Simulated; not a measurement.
## From band curvature to drive current

Plane-wave DFT, PBE, scalar-relativistic PAW potentials, cutoff 420 eV, no spin-orbit coupling; no spin polarisation. Relaxed crystals whose conduction band edge is a single valley at Γ; masses by central differences along the Cartesian axes of the standard setting.

| crystal | gap (eV) | gap kind | m_x | m_y | m_z (mₑ) |
| --- | --- | --- | --- | --- | --- |
| InP (F-43m) | 0.44 | direct | 0.039 | 0.039 | 0.039 |
| Si₃N₄ (P6_3/m) | 4.25 | indirect | 1.46 | 1.46 | 0.218 |
| K₂Se (Fm-3m) | 2.09 | indirect | 0.323 | 0.323 | 0.323 |
| SrSnO₃ (Pm-3m) | 1.02 | indirect | 0.179 | 0.179 | 0.179 |
| GaN (P6_3mc) | 1.71 | direct | 0.16 | 0.16 | 0.144 |

Question: Take a film 3 nm thick, normal along z, current along x, at 300 K. Work out the injection velocity, the density-of-states capacitance and the confinement shift.

Answer: For a non-degenerate gas v_T = √(2k_BT/πm_x) = 5.38×10⁶ cm/s ÷ √(m_x/mₑ); one valley with both spins has C_Q = e²√(m_x m_y)/πħ² = 66.9 μF/cm² × √(m_x m_y)/mₑ; hard walls lift the first subband by ħ²π²/(2m_z t²) = 376 meV nm² ÷ (t² m_z/mₑ).
```tsv
crystal	v_T (10⁷ cm/s)	C_Q (μF/cm²)	shift (meV)
InP (F-43m)	2.72	2.6	1071
Si₃N₄ (P6_3/m)	0.45	97.7	192
K₂Se (Fm-3m)	0.95	21.6	129
SrSnO₃ (Pm-3m)	1.27	12.0	233
GaN (P6_3mc)	1.34	10.7	290
```

Question: With a gate oxide of 1 nm equivalent thickness (3.45 μF/cm²), which gives the most current per gate overdrive in the ballistic limit?

Answer: The gate capacitance is the series value C_G = 1/(1/C_ox + 1/C_Q), and the current goes as C_G v_T: InP (F-43m) 1.00, GaN (P6_3mc) 0.87, SrSnO₃ (Pm-3m) 0.84, K₂Se (Fm-3m) 0.70, Si₃N₄ (P6_3/m) 0.37 (relative). For an isotropic mass C_G v_T peaks where C_Q = C_ox, at about 0.05 mₑ. The lightest mass wins here, since its C_Q of 2.6 μF/cm² costs less than its speed gains. C_Q is the degenerate value and v_T the non-degenerate one; at high drain bias only forward-going states fill, which halves C_Q, while degeneracy raises the velocity, so values within about 10 % of each other aren't ranked. Scattering and the charge centroid are left out, and so are side valleys, which confinement lifts less and can make the lowest. Members with gaps over 3 eV here are hard to dope and contact. Compounds of alkali metals are ruled out in practice, since their ions drift in the gate field. Where the shift is over a third of the gap (InP (F-43m)) the band isn't parabolic that far up, so the true shift is smaller and the mass larger. Semilocal functionals give gaps too small and so, as a rule, masses too light.

Cost: about 7.5 core-minutes for the runs cited, on Arm Neoverse V1, Intel Xeon Processor @ 2.50GHz (Skylake/Cascade Lake), Arm Neoverse V2 and other processors (shared hosts).